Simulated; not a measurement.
**ZrGeSe: do energies and stresses tell the same story?**

The calculation used DFT PBE, scalar-relativistic, plane waves, PAW.

Settings: cutoff 420 eV, Γ-centred mesh 10×10×4 on the computed 6-atom cell, Gaussian smearing of 0.10 eV; no spin polarisation.

Relaxed cell: P4/nmm, a = 3.730 Å, b = 3.730 Å, c = 8.392 Å, α = 90.00°, β = 90.00°, γ = 90.00°, 6 atoms in the primitive cell. Whether it is the stable form of this composition wasn't checked.

Energies at zero smearing and pressures from the stress tensor, at volumes with shape and atoms relaxed:
```tsv
V (Å³/atom)	E − E(first) (meV/atom)	P (GPa)
17.124	0.00	17.82
17.708	-54.35	12.18
18.292	-89.77	7.41
18.876	-109.20	3.39
19.459	-115.18	-0.01
20.043	-109.97	-2.79
20.627	-96.36	-4.42
```

Task: Check P = −dE/dV between neighbouring volumes, and get the bulk modulus from the pressures alone.

Result: With 1 eV/Å³ = 160.2 GPa:
| middle V (Å³/atom) | −ΔE/ΔV (GPa) | mean P (GPa) |
| --- | --- | --- |
| 17.416 | 14.916 | 15.004 |
| 18.000 | 9.722 | 9.798 |
| 18.584 | 5.332 | 5.401 |
| 19.167 | 1.639 | 1.688 |
| 19.751 | -1.430 | -1.403 |
| 20.335 | -3.735 | -3.608 |

The two differ by 0.13 GPa at most. The mean of two end pressures misses the average over a step by about ΔV² P″/12, up to 0.10 GPa here; with that taken off 0.05 GPa remains, from the smearing term (the stress is the derivative of the free energy), the finite cutoff, the mesh or the relaxation's tolerance. Around V = 19.459 Å³/atom, the two neighbours give B = −V ΔP/ΔV = 19.459 × 6.18 / 1.168 = 103.0 GPa, against B0 = 99.6 GPa from the Birch–Murnaghan fit of the energies.

1 further run of this set didn't finish or converge.

Wall times with 6 atoms in the input, where recorded: PBE fixed-volume relaxation (6 runs), 96 s to 3.8 min each; PBE single point, 2.5 min; PBE cell relaxation, 3.4 min. They ran on one thread of Arm Neoverse V1. Launch command: `dft run input.yaml --threads 1 --pin off --max-ram 2560MiB --backend cpu --events-out ev --progress --plain --runs-dir out`. Each time covers all that its run computed. The hosts were shared, and the program was a development build.
